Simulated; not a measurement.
NbRh: band structure with PBEsol

The system is NbRh.

```
Rh Nb
1.0
     2.84200    0.00000    0.00000
     0.00000    2.84200    0.00000
     0.00000    0.00000    3.80900
Rh Nb
1 1
Cartesian
  1.4210 1.4210 1.9045
  0.0000 0.0000 0.0000
```

| Property | Result |
| --- | --- |
| Program | unnamed code |
| Task | band structure |
| Functional | PBEsol |
| Potentials or basis | built-in PAW |
| Cutoff | 420 eV (not typed: the program's choice for these potentials) |
| k mesh | 7 × 7 × 5 |
| Occupations | fermi-dirac, width 0.05 eV |
| Spin | spin-orbit coupling, no magnetisation |
| Path | [["G", "X", "M", "G", "Z", "R", "A", "Z"], ["X", "R"], ["M", "A"]] |
| Points for each segment of the path | 14 |

The pressure is -0.4 GPa and the band gap on the k mesh is none (metal or under the smearing width).

Stress tensor (GPa, compression positive):
```
 0.21  0.00  0.00
 0.00  0.21  0.00
 0.00  0.00 -1.71
```

Levels at the corners of the path, in eV from the Fermi level:
| point | band 28 | band 29 | band 30 | band 31 | band 32 | band 33 |
| --- | --- | --- | --- | --- | --- | --- |
| Γ | -1.02 | -0.69 | -0.69 | 1.13 | 1.13 | 4.05 |
| X | -1.67 | -1.52 | -1.52 | -1.37 | -1.37 | 1.17 |
| M | 1.29 | 3.24 | 3.24 | 3.32 | 3.32 | 3.64 |
| Γ | -1.02 | -0.69 | -0.69 | 1.13 | 1.13 | 4.05 |
| Z | -1.54 | -1.45 | -1.45 | -0.54 | -0.54 | 1.22 |
| R | -0.48 | 0.97 | 0.97 | 1.00 | 1.00 | 1.51 |
| A | -1.95 | -1.41 | -1.41 | 0.52 | 0.52 | 2.70 |
| Z | -1.54 | -1.45 | -1.45 | -0.54 | -0.54 | 1.22 |
| X | -1.67 | -1.52 | -1.52 | -1.37 | -1.37 | 1.17 |
| R | -0.48 | 0.97 | 0.97 | 1.00 | 1.00 | 1.51 |
| M | 1.29 | 3.24 | 3.24 | 3.32 | 3.32 | 3.64 |
| A | -1.95 | -1.41 | -1.41 | 0.52 | 0.52 | 2.70 |

Run time: 16 s on 2 threads of Arm Neoverse V2, with other jobs on the host, peak memory 0.43 GiB.

Caveat: the PAW data sets come from PBE, with cores solved anew for the run's functional, which leaves a small shift of forces and pressure.
